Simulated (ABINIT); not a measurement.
## SnS in ABINIT: convergence with k mesh

Crystal: SnS.

```xyz
4
Lattice="2.0740 -5.7400 0.0000 2.0740 5.7400 0.0000 0.0000 0.0000 4.1770" Properties=species:S:1:pos:R:3 pbc="T T T"
Sn    2.0740    4.3624    3.1327
Sn    2.0740   -4.3624    1.0442
S     2.0740    1.7335    3.1327
S     2.0740   -1.7335    1.0442
```

Measurements of this composition are mostly on another form, of space group No. 62.

| Property | Result |
| --- | --- |
| Program | ABINIT 10.8.3 (patched build) |
| Task | single point |
| Functional | LDA |
| Potentials or basis | JTH PAW LDA v2.0 |
| Cutoff | 599 eV |
| k mesh | 1 × 1 × 1 |
| Occupations | fermi-dirac, width 0.1 eV |
| Spin | no spin polarisation |

These are the settings of the first run; the series varies k mesh, with any setting tied to it.

Hardware: 1 thread of Arm Neoverse V2, on a shared host.

Problem. The values tried are 1 × 1 × 1, 2 × 2 × 2, 3 × 3 × 3, 4 × 4 × 4, 5 × 5 × 5, 6 × 6 × 6, 8 × 8 × 8, loosest first. From which on does the pressure stay within 0.1 GPa of the tightest run that finished?

Solution. From 4 × 4 × 4 on.

| k mesh | energy less the tightest run, at zero smearing (meV/atom) | pressure (GPa) | largest force (eV/Å) | gap on the mesh (eV) | SCF cycles | CPU time (s) | peak memory (GiB) |
| --- | --- | --- | --- | --- | --- | --- | --- |
| 1 × 1 × 1 | 23.73 | -0.90 | 2.889 | 4.131 | 12 | 4 | 0.12 |
| 2 × 2 × 2 | 180.69 | -4.06 | 1.258 | 0.726 | 11 | 12 | 0.12 |
| 3 × 3 × 3 | 4.28 | -5.57 | 0.581 | 1.041 | 10 | 24 | 0.13 |
| 4 × 4 × 4 | -5.64 | -5.74 | 0.581 | 0.770 | 11 | 60 | 0.16 |
| 5 × 5 × 5 | 0.47 | -5.74 | 0.546 | 0.936 | 11 | 86 | 0.17 |
| 6 × 6 × 6 | 0.53 | -5.71 | 0.555 | 0.572 | 11 | 160 | 0.23 |
| 8 × 8 × 8 | 0.00 | -5.72 | 0.550 | 0.688 | 11 | 320 | 0.34 |

Against the tightest run, the energy stays within 1 meV/atom from 5 × 5 × 5 on. Not settled before the last step: the largest force (to 0.005 eV/Å), the gap on the mesh (to 0.01 eV). Meshes of other sizes hit other points, so gaps and Fermi surfaces needn't settle smoothly. The tightest run that finished is the yardstick and may itself not be fully converged.

Caveat, for the tightest run too: spin-orbit coupling is left out, which moves the levels of the heavy elements; the cell was measured hot, at 905 K.
